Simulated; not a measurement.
This was printed by a script on the program through its Python package, for a single point of SiO₂, space group P3_221. What did the script look like? Level of theory: PBE, PAW, cutoff 558 eV, 5×5×4 k-points, fixed occupations.

The script reads `sio2.cif`:
```cif
data_SiO2
_cell_length_a 4.916360
_cell_length_b 4.916360
_cell_length_c 5.408400
_cell_angle_alpha 90.00000
_cell_angle_beta 90.00000
_cell_angle_gamma 120.00000
_symmetry_space_group_name_H-M 'P 1'
_symmetry_Int_Tables_number 1
loop_
_symmetry_equiv_pos_as_xyz
'x, y, z'
loop_
_atom_site_label
_atom_site_type_symbol
_atom_site_fract_x
_atom_site_fract_y
_atom_site_fract_z
Si1 Si    0.469730    0.000000    0.666667
Si2 Si    0.000000    0.469730    0.333333
Si3 Si    0.530270    0.530270    0.000000
O4 O    0.413540    0.267580    0.785580
O5 O    0.732420    0.145960    0.452247
O6 O    0.854040    0.586460    0.118913
O7 O    0.267580    0.413540    0.214420
O8 O    0.145960    0.732420    0.547753
O9 O    0.586460    0.854040    0.881087
```

Output of `python scf.py`:
```text
DeckWarning: the atoms were moved onto the symmetric positions of the space group found under crystal.symmetry.tolerance 1.0e-5 (fractional; no operation is sought that the atoms, as they stand in a round, miss by more than twice it, and no atom is moved by as much as it), and the run uses the moved positions. Before a round's move an operation carried an atom to 3.61e-6 Å from where it should land, the largest such distance. Atom 0 (counting from 0) moved farthest, by 1.80e-6 Å; the longest [...]
free energy      -5322.15787 eV
per atom         -591.35087 eV
SCF iterations   6  (converged: True)
top of band 24 at k = [0.2, 0.4, 0.0] 2.5229 eV
bottom of band 25 at k = [0.0, 0.0, 0.0] 8.5240 eV
gap by band count 6.001 eV, least direct gap 6.305 eV
P3_221 154 point group 32
  Si Wyckoff a  site symmetry .2.
  Si Wyckoff a  site symmetry .2.
  Si Wyckoff a  site symmetry .2.
  O  Wyckoff c  site symmetry 1
  O  Wyckoff c  site symmetry 1
  O  Wyckoff c  site symmetry 1
  O  Wyckoff c  site symmetry 1
  O  Wyckoff c  site symmetry 1
  O  Wyckoff c  site symmetry 1
grid (40, 40, 45) electrons 48.0
planar average along grid axis 2 (e/A^3):
[0.2379 0.308  0.4539 0.5609 0.5861 0.5156 0.3802 0.2563 0.2563 0.3802
 0.5156 0.5861 0.5609 0.4539 0.308  0.2379 0.308  0.4539 0.5609 0.5861
 0.5156 0.3802 0.2563]
```
(Warnings from the package without file and line, shortened.)

The script that was run (others could print the same):

Script `scf.py`:
```python
# -*- coding: utf-8 -*-
"""SCF run for SiO2."""

from dataclasses import dataclass
import sys

import dft as az
from ase.data import atomic_numbers
from ase.io import read
import numpy as np
import spglib


@dataclass
class Settings:
    kgrid: tuple[int, ...] = (5, 5, 4)
    scf_tol: float = 1e-07


cfg = Settings()

atoms = read("sio2.cif")
crystal = az.Crystal.from_ase(atoms)

# the calculation
job = (
    crystal.calculation()
    .basis(41 * az.Ry)
    .kpoints(*cfg.kgrid)  # the mesh must be finer for metals
    .occupations(az.OccupationsMethod.FIXED)
    .scf(tolerance=cfg.scf_tol)
    .band_table()  # levels at the mesh points
    .density()
)
try:
    res = job.run(threads=1, pin="off")
except az.NonConvergedError as error:
    sys.exit(f"no convergence: {error}")
except az.RefusalError as error:
    sys.exit(f"input refused: {error}")
rep = res.report

print(f"free energy      {rep['free_energy_ev']:.5f} eV")
print(f"per atom         {rep['free_energy_ev'] / len(res.lattice.sites):.5f} eV")
print(f"SCF iterations   {rep['n_iterations']}  (converged: {rep['converged']})")

# band edges over the mesh points; the true edges can lie between them
levels = np.array(rep["eigenvalues_ev"])
filled = round(rep["n_electrons"] / 2)
top, bottom = levels[:, filled - 1], levels[:, filled]
print("top of band", filled, "at k =", rep["kpoints_frac"][top.argmax()], f"{top.max():.4f} eV")
print("bottom of band", filled + 1, "at k =", rep["kpoints_frac"][bottom.argmin()], f"{bottom.min():.4f} eV")
print(f"gap by band count {bottom.min() - top.max():.3f} eV, least direct gap {(bottom - top).min():.3f} eV")

spg_cell = (res.lattice.cell_ang, [s.position_frac for s in res.lattice.sites], [atomic_numbers[s.symbol] for s in res.lattice.sites])
# space group as spglib finds it
found = spglib.get_symmetry_dataset(spg_cell, symprec=1e-3)
print(found.international, found.number, "point group", found.pointgroup)
for site, letter, group in zip(res.lattice.sites, found.wyckoffs, found.site_symmetry_symbols):
    print(f"  {site.symbol:2s} Wyckoff {letter}  site symmetry {group}")

rho = res.density()
total = sum(ch.density_e_per_ang3 for ch in rho.channels[:2]) if len(rho.channels) < 3 else rho.channels[0].density_e_per_ang3
print("grid", rho.dims, "electrons", round(float(total.mean() * rho.cell_volume_ang3), 4))
profile = total.mean(axis=(0, 1))
print("planar average along grid axis 2 (e/A^3):")
print(np.array2string(profile[:: max(len(profile) // 16, 1)], precision=4))
```

What to keep in mind:
- Total energies depend on the potentials; only differences at equal settings carry meaning.
- Along an axis with an odd division the mesh misses the point at one half; a gap read on a finite mesh is an upper bound on this functional's gap.
- Semilocal gaps usually lie well under measured ones.
- No functional is typed, so the default, PBE, holds.
- Grid values close to the nuclei reflect the PAW or pseudopotential construction, not the all-electron fields.
- The structure is a deposited one; some such entries were measured under pressure or heat, so a shift against it needn't be the functional's error alone.
- Gaps and levels are Kohn-Sham values on a finite set of k-points.
- Wall time of the script: 7.8 s on 1 thread of Arm Neoverse V1 (shared host), peak memory 0.46 GiB.
